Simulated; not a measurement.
## ZnSe: K on a Zn site

Computed with a plane-wave PAW code (scalar-relativistic, PAW set soft_2): PBEsol, collinear spin where a state has unpaired electrons to hold, 420 eV cutoff, k-mesh 2×2×2 shifted by half a step.

The relaxed host crystal (Kohn–Sham gap 1.24 eV over the whole zone):

```xyz
2
Lattice="0.0000 2.8166 2.8166 2.8166 0.0000 2.8166 2.8166 2.8166 0.0000" Properties=species:S:1:pos:R:3 pbc="T T T"
Zn    0.0000    0.0000    0.0000
Se    4.2249    4.2249    4.2249
```

Supercell of 32 atoms, rows of the matrix [[-1,3,-1],[3,-1,-1],[-1,-1,-1]] times the cell vectors; K on a Zn site at (0.000, 0.000, 0.000) in fractions of the cell above. Atoms are relaxed at the host's cell; charged cells sit in a uniform background.

The defect was relaxed in the charges 0, -1. Distances from the K atom (Å), by shell of the perfect crystal:

| shell | perfect crystal | state A | state B |
| --- | --- | --- | --- |
| 4 Se | 2.44 | 2.87 | 2.89 |

| state | moment of the cell (μB) | moment on K (μB) | gap of the cell on the mesh (eV) | carriers |
| --- | --- | --- | --- | --- |
| A | 0.00 | 0.00 | 2.75 | none in the bands |
| B | 1.00 | 0.02 | 0.00 | in a band of the host or near its edge |

On this mesh the host's own supercell has a gap of 3.15 eV.

Which state has which charge?

A has charge -1; B has charge 0.

What do these numbers say about the valence and the carriers?

At charge 0 a carrier lies in a band of the host or at its edge (levels aligned by the semicore states), so it isn't shown to be bound to the defect (semilocal functionals spread carriers too far and can miss a bound one), and no level is taken from that state.

No formation energy is given for the neutral state, since the neutral cell holds a carrier in a band.

No transition between neighbouring charges can be given. Lowest charge for a Fermi level at mid gap: -1, at the conduction band bottom: -1 (among the charges 0, -1). With the Fermi level at the valence band top the state -1 costs 2.04 eV, and 1.42 eV with the Fermi level at mid gap, which lies 0.62 eV above the valence band top; atoms are taken from and to the elements' standard states.

Caveats: semilocal functionals make gaps too small, which shifts levels too; small supercell, so energies and levels can be off by tenths of an eV; the atoms kept the symmetry of the start, so a distorted state could lie lower; the program doubts the potential alignment, as is usual in cells this small.

K on the Zn site has one valence electron fewer than the atom it replaces, so it acts as a single acceptor. In the -1 state the missing electron is supplied, the Se 4p-derived valence band is filled and the moment vanishes. In the neutral cell the moment of 1.00 μB leaves only 0.02 μB on K, which fits K⁺ with a hole in predominantly Se 4p states rather than a change in the valence of K.

The main structural effect is size: K⁺ is much larger than Zn²⁺ and pushes its Se neighbours from 2.44 Å to 2.87 Å in the -1 state. Removing an electron barely alters this distance, as expected when the hole is spread over the host. The strain, together with the replacement of partly covalent Zn–Se bonds by weaker, more ionic K–Se contacts, probably contributes to the positive formation energy. Acceptor character alone doesn't establish p-type conduction, since compensation by donors such as interstitial K or Se vacancies remains untested.

Cost: 6 of the runs behind this took 1.2 s to 2.1 min of wall time each (median 8.3 s), on 8 threads of Arm Neoverse V1. Among them: PBEsol cell relaxation (2 atoms), 2 s; PBEsol phonon run, 7.8 s; PBEsol single point (32 atoms), 8.7 s; PBEsol relaxation (2 runs, 32 atoms), 41 s to 2.1 min each. Launch command: `dft run input.yaml --threads 8 --pin off --max-ram 16384MiB --backend cpu --events-out ev --progress --plain --runs-dir out`. Each time covers all that its run computed. The machines were shared, and the program was a development build.
